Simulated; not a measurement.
# Convergence study of Pa

Which SCF settings change the result for Pa, and which only the effort? The default run comes first. We look at Pa: its deposited structure (space group I4/mmm), with 1 atom per cell. Source: COD entry 1537782; the sample's temperature and pressure aren't taken into account.

Method: DFT PBE, PAW, plane waves, scalar-relativistic.

2 further runs of the same task are left out: 1 for a known fault of the program, 1 that didn't finish.

## Step 1: The structure to begin with

The structure is tetragonal, space group I4/mmm (No. 139). The conventional cell has a = 3.940 Å, b = 3.940 Å, c = 3.244 Å, α = 90.00°, β = 90.00°, γ = 90.00°. Pa (site symmetry 4/mmm) has 10 Pa at 3.22 to 3.24 Å as nearest neighbours.

As a file:

```
CELL_PARAMETERS angstrom
-1.97000 1.97000 1.62200
1.97000 -1.97000 1.62200
1.97000 1.97000 -1.62200
ATOMIC_POSITIONS crystal
Pa 0.00000 0.00000 0.00000
```

Atoms are counted from 1 in the order of input.yaml (Pa1 and so on).

After the default run come: Anderson, β 0.8, backtracking line search; iteration limit 8; linear mixing, β 0.2, Kerker; Fermi–Dirac width 0.01 eV, no switch to direct minimisation; density-residual threshold 1e-11 eV; direct minimisation.

The search for lower states is off throughout, and inputs that name a mixer don't switch to direct minimisation unless they say so. Spin polarisation is off.

## Step 2: Default SCF settings

Input file input.yaml:

```yaml
crystal:
  lattice:
    - [-1.97, 1.97, 1.622]
    - [1.97, -1.97, 1.622]
    - [1.97, 1.97, -1.622]
  atoms:
    - { symbol: Pa, position: [0.0, 0.0, 0.0] }
hamiltonian:
  xc: pbe
  pseudopotentials: { kind: paw }
basis:
  ecutwfc: 420
kpoints:
  mp_grid: { grid: [12, 12, 11] }
scf:
  occupations: { method: fermi_dirac, width: 0.1 }
  lower_state_search: "off"
output:
  forces: true
  stress: true
```

Started as:

```sh
> dft run input.yaml --threads 2 --pin off --max-ram 5120MiB --backend cpu --events-out ev --progress --plain --runs-dir out
```

The runs that follow: Anderson, β 0.8, backtracking line search; Iteration limit 8; Linear mixing, β 0.2, Kerker; Fermi–Dirac width 0.01 eV, no switch to direct minimisation; Density-residual threshold 1e-11 eV; Direct minimisation.

Q: What does this run give, and which of the planned changes alter effort or result? Wanted: largest shift of the free energy by occupations, cutoff, mesh or field.

**Answer**, as computed:

| quantity | value |
| --- | --- |
| default run | 6 iterations, with no gap on the k-mesh |
| fewest iterations to that state among the runs shown (an iteration of direct minimisation costs more) | 5 (iteration limit 8) |
| most iterations to it | 35 (linear mixing, β 0.2, Kerker) |
| runs that end in another state, among changes of path alone | 0 |
| largest shift of the free energy by occupations, cutoff, mesh or field | +42.6 meV/atom (Fermi–Dirac width 0.01 eV, no switch to direct minimisation) |

**Reading.** 5 runs solve the same problem and reach the default's state, in 5 to 35 iterations: there the settings change the path, not the answer. Occupations, cutoff, mesh and fields change the problem that is solved, not just the path; the largest shift here is that of “Fermi–Dirac width 0.01 eV, no switch to direct minimisation”. Other settings tried on this cell gave no result: mesh with a zero (input refused); cutoff in an unknown unit (input refused); Anderson, β 1.5, history 8 (input refused). Counts include iterations that the program adds to test a close, so a difference of one or two ranks nothing. The starting density is a sum of atomic densities corrected by a trained network, so it is already close to self-consistency. Spin–orbit coupling is left out, and with it any orbital moment of an open f shell. The mesh has less symmetry than the lattice, which lowers the symmetry of the run.
